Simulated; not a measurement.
SiO$_{2}$ (P3_121), random displacements

All numbers below come from an electronic-structure code, DFT PBE, scalar-relativistic, plane waves, PAW. The runs took a 420 eV cutoff, a Γ-centred 6×6×4 mesh and Gaussian smearing (0.05 eV). No spin polarisation. Energies are free energies at this smearing, counted from the undisturbed cell; pressure is positive in compression.

The undisturbed cell (relaxed at this level):

```
CELL_PARAMETERS angstrom
5.02014 0.00000 0.00000
-2.51007 4.34757 0.00000
0.00000 0.00000 5.50896
ATOMIC_POSITIONS crystal
Si 0.47651 0.00000 0.33333
Si 0.00000 0.47651 0.66667
Si 0.52349 0.52349 0.00000
O 0.41446 0.25578 0.20544
O 0.74422 0.15869 0.53877
O 0.84131 0.58554 0.87211
O 0.25578 0.41446 0.79456
O 0.15869 0.74422 0.46123
O 0.58554 0.84131 0.12789
```

The atoms are displaced (Å, in the unstrained cell):

| atom | ux | uy | uz |
| --- | --- | --- | --- |
| Si1 | 0.199 | 0.162 | 0.009 |
| Si2 | -0.057 | -0.044 | -0.088 |
| Si3 | -0.096 | 0.061 | -0.157 |
| O4 | -0.053 | -0.191 | 0.003 |
| O5 | 0.191 | -0.006 | -0.152 |
| O6 | 0.155 | 0.054 | 0.092 |
| O7 | 0.183 | 0.114 | 0.119 |
| O8 | -0.104 | -0.027 | 0.345 |
| O9 | -0.418 | -0.122 | -0.172 |

The cell is not strained.

Q: What are the energy change, the stress and the forces?

A: ΔE = 1238.6 meV/atom; stress (xx, yy, zz, yz, xz, xy; compression positive) (20.26, 31.07, 42.59, 13.44, 33.59, 15.83) GPa; gap on the mesh 4.09 eV.
```csv
atom,Fx (eV/Å),Fy,Fz
Si1,-9.09,-6.45,-7.35
Si2,1.85,-6.97,11.42
Si3,26.00,9.52,26.70
O4,-0.26,3.59,-0.52
O5,4.86,0.57,4.78
O6,-3.05,-2.13,0.94
O7,-25.77,-14.03,-28.51
O8,3.63,14.01,-10.38
O9,1.84,1.90,2.92
```

Cost: 1 run of about 0.21 core-minutes, on Intel Xeon 6975P-C (Granite Rapids) (shared hosts).